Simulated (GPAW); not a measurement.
Cr2C, 3 atoms in the cell. The structure is trigonal, space group P-3m1 (No. 164). The conventional cell has a = 2.816 Å, b = 2.816 Å, c = 4.231 Å, α = 90.00°, β = 90.00°, γ = 120.00°. Around Cr (site symmetry 3m) lie 3 C at 1.95 Å. C (site symmetry -3m) has 6 Cr at 1.95 Å as nearest neighbours. The cell comes from a database or a generator and needn't be the stable form of this composition.

| Property | Result |
| --- | --- |
| Program | GPAW 26.7.0 |
| Task | band structure |
| Functional | PBEsol |
| Potentials or basis | PAW data sets generated in the run's folder for this functional |
| Cutoff | 800 eV |
| Basis | pw |
| k mesh | 8 × 8 × 5 |
| Occupations | fermi-dirac, width 0.05 eV |
| Spin | collinear spin, ferromagnetic start |
| Starting moments | [3.0, 3.0, 0.0] μB |
| Hubbard terms | Cr d U = 8 eV |
| Maxiter | 150 |
| Band path | GMKGALHA,LM,KH |
| Band points | 80 |

Potentials or basis: PAW data sets generated in the run's folder for this functional, pw.

Launch:

```bash
$ gpaw-setup -f PBEsol C Cr
$ OMP_NUM_THREADS=1 python run.py
```

Hardware: 1 thread of Arm Neoverse V2, with other jobs on the host.

Q: How long does it take, and how much memory?

A: It took 100 s on 1 thread of Arm Neoverse V2 (shared host), peak memory 0.38 GiB. Counts: scf iterations 19, plane waves 1519, bands 20, k points 40.
